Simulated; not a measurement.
**MgW: pressure against volume**

MgW, Cmmm, a = 3.366 Å, b = 4.285 Å, c = 4.744 Å. The structure is a COD entry; whether it is the stable form wasn't checked. The program: PBE, PAW, 420 eV, Γ-centred 10×14×10 mesh on 4 atoms, Gaussian smearing 0.10 eV; no spin polarisation. Shape and atoms are relaxed at each volume; pressure is positive in compression.

| V (Å³/atom) | P (GPa) |
| --- | --- |
| 16.080 | 9.76 |
| 16.593 | ? |
| 17.106 | -0.01 |
| 17.620 | -3.89 |
| 18.133 | -7.22 |

Take V0 = 17.106 Å³/atom, count pressures from its P0 = -0.01 GPa, fit the third-order Birch–Murnaghan form to the other rows, and predict the missing pressure.

With the Eulerian strain f = ½[(V0/V)^(2/3) − 1] and y = (P − P0)/[3f(1 + 2f)^(5/2)], the form is the line y = B0 + 1.5 B0 (B0′ − 4) f. Rows (f, y): 0.02105, 139.6; -0.00977, 139.1; -0.01906, 139.0. Means f = -0.002593, y = 139.23; Σ(Δf)² = 0.0008817, ΣΔfΔy = 0.01347; the slope is their ratio. y = 139.3 + 15.28 f GPa, so B0 = 139.3 GPa and B0′ = 4 + 2 × (15.28)/(3 × 139.3) = 4.07. At V = 16.593, f = 0.01025, y = 139.46 and P = 4.50 GPa. The run gave 4.51 GPa, so the fit is 0.01 GPa too low, a small miss on the scale of the series.

Spin–orbit coupling is left out, which can shift energies with elements as heavy as these.

Wall-clock times with 4 atoms in the input, where recorded: PBE fixed-volume relaxation (4 runs), 2.2 to 3.3 min each on one thread of Arm Neoverse V1; PBE cell relaxation, 10 min on one thread of Intel Xeon at 2.5 GHz (Skylake/Cascade Lake). Each time covers all that its run computed. The hosts were shared, so the times are rough. The program was a development build.
